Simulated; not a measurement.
# TeI: settings compared

input.yaml:

```yaml
crystal:
  lattice:
    - [0.0, 4.212911, 0.0]
    - [7.748352, -2.106456, 0.0]
    - [-0.291469, 2.106456, -9.513534]
  atoms:
    - { symbol: I, position: [0.65374, 0.12497, 0.81749] }
    - { symbol: I, position: [0.34626, 0.87503, 0.18251] }
    - { symbol: Te, position: [0.92917, 0.69017, 0.83183] }
    - { symbol: Te, position: [0.07083, 0.30983, 0.16817] }
    - { symbol: I, position: [0.11073, 0.77307, 0.55161] }
    - { symbol: I, position: [0.88927, 0.22693, 0.44839] }
    - { symbol: Te, position: [0.30659, 0.42726, 0.81408] }
    - { symbol: Te, position: [0.69341, 0.57274, 0.18592] }
  symmetry: { tolerance: 0.0003 }
kpoints:
  mp_grid: { grid: [5, 5, 5], shift: [0, 0, 0] }
magnetization:
  spin_polarized: false
scf:
  occupations: { method: fermi_dirac }
hamiltonian:
  pseudopotentials: { kind: paw }
  xc: pbe
basis:
  ecutwfc: 420
output:
  forces: true
  stress: true
  eigenvalues: true
```

The command:

```bash
dft run input.yaml --threads 1 --pin off --max-ram 2560MiB --backend cpu --events-out ev --progress --plain --runs-dir out
```

Origin of the cell: a database entry, scaled a little.

The smearing width isn't typed, so it takes its default of 0.1 eV.

Output of this run (shortened):

```
SCF iter   1: F=—  HF=-57971.958452 eV  Δρ=1.97e-3  dr2=2.77e-2  defer=96
SCF iter   2: F=—  HF=-57971.953714 eV  Δρ=9.41e-4  dr2=3.44e-3  defer=107
SCF iter   3: F=—  HF=-57971.953595 eV  Δρ=4.50e-4  dr2=6.96e-4  defer=107
SCF iter   4: F=—  HF=-57971.953820 eV  Δρ=1.10e-4  dr2=5.28e-5  defer=107
SCF iter   5: F=—  HF=-57971.953955 eV  Δρ=3.70e-5  dr2=7.97e-6  defer=107
SCF iter   6: F=—  HF=-57971.953959 eV  Δρ=1.25e-5  dr2=7.34e-7  defer=107
SCF iter   7: F=-57971.953960 eV  HF=-57971.953960 eV  Δρ=3.25e-6  dr2=3.97e-8
SCF 1 converged in 7 iterations: F = -57971.953960 eV  dr2 = 3.97e-8
SCF converged after 7 iterations
Free energy (F): -57971.953960 eV
Harris-Foulkes:  -57971.953960 eV  (|F-HF|=8.30e-9)
Internal energy: -57971.946292 eV  (E = F + TS)
E sigma→0 (E₀):  -57971.950126 eV
Entropy (-TS):   -0.007668 eV (-0.959 meV/atom)
Fermi energy:    6.715623 eV
--- Per-component energies (eV) ---
  E_band       = -2694.447412
  E_kinetic    = 1472.855420
  E_local      = -13871.042587  (includes V_loc(G=0)·N_el)
  E_nonlocal   = -1607.910761
  E_hartree    = 7707.494994
  E_xc         = -1006.760124
  E_vxc        = -926.878223  (∫ρ·V_xc dr)
  E_paw        = -37908.735219  (= ΣΔE_a)
  E_vpaw       = -3176.468972  (= ΣTr[D̂ρ^β])
  E_aug_tail   = -0.000779  (compensation charges beyond the density's cutoff)
  E_ewald      = -12757.847237
  E_smearing   = -0.007668  (= −TS)
  Σ components = -57971.953960   (vs F -57971.953960, Δ=0.00e0)
--- Forces (eV/Å), atoms counted from 1 ---
  atom   1  I      0.081275    -0.000000     0.087255
  atom   2  I     -0.081275     0.000000    -0.087255
  atom   3  Te    -0.134903     0.000000    -0.183353
  atom   4  Te     0.134903    -0.000000     0.183353
  atom   5  I      0.047291    -0.000000     0.120689
  atom   6  I     -0.047291     0.000000    -0.120689
  atom   7  Te    -0.121055     0.000000    -0.123647
  atom   8  Te     0.121055    -0.000000     0.123647
  max |Σ_I F_I| component: 4.16e-17 eV/Å
--- Stress (GPa, compression-positive) ---
        0.871022       0.000000      -0.271183
        0.000000       1.074078       0.000000
       -0.271183       0.000000       0.662921
  P = ⅓ Tr σ = 0.8693 GPa (8.693 kbar)
```

The same input was run again with these changes:

1. `hamiltonian.xc` pbe → r2scan; `basis.ecutwfc` 420 → "29.4 Ry"
2. `scf.occupations.width` default → 0.05; `scf.occupations.method` fermi_dirac → cold
3. `basis.xc_grid` default → 2; `scf.eigensolver.kind` default → davidson; `basis.precision` default → f64
4. `scf.initial_density.chi_scale` default → 0.3; `crystal.symmetry` { tolerance: 0.0003 } → { detect: false }

```json
{"run": "base", "end": "converged", "SCF iterations": "7", "P (GPa)": "0.87", "max force component (eV/Å)": "0.183", "moment (μB)": "–", "ΔE(σ→0) (meV/atom)": "0"}
{"run": "1", "end": "converged", "SCF iterations": "7", "P (GPa)": "0.30", "max force component (eV/Å)": "0.194", "moment (μB)": "–", "ΔE(σ→0) (meV/atom)": "–"}
{"run": "2", "end": "converged", "SCF iterations": "7", "P (GPa)": "0.87", "max force component (eV/Å)": "0.183", "moment (μB)": "–", "ΔE(σ→0) (meV/atom)": "-0.30"}
{"run": "3", "end": "converged", "SCF iterations": "7", "P (GPa)": "0.87", "max force component (eV/Å)": "0.183", "moment (μB)": "–", "ΔE(σ→0) (meV/atom)": "0.00"}
{"run": "4", "end": "converged", "SCF iterations": "13", "P (GPa)": "0.87", "max force component (eV/Å)": "0.183", "moment (μB)": "–", "ΔE(σ→0) (meV/atom)": "0.00"}
```

Energies are compared only where functional, datasets, charge and starting cell are the same.

Caveats of the base run: no spin-orbit coupling, though heavy elements are present.

Run 1: the cutoff lies below the datasets' advice.

The base run ran for 22 s on 1 thread of Intel(R) Xeon(R) 6975P-C (Granite Rapids), on a shared host, peak memory 0.94 GiB, from the program's own first density.
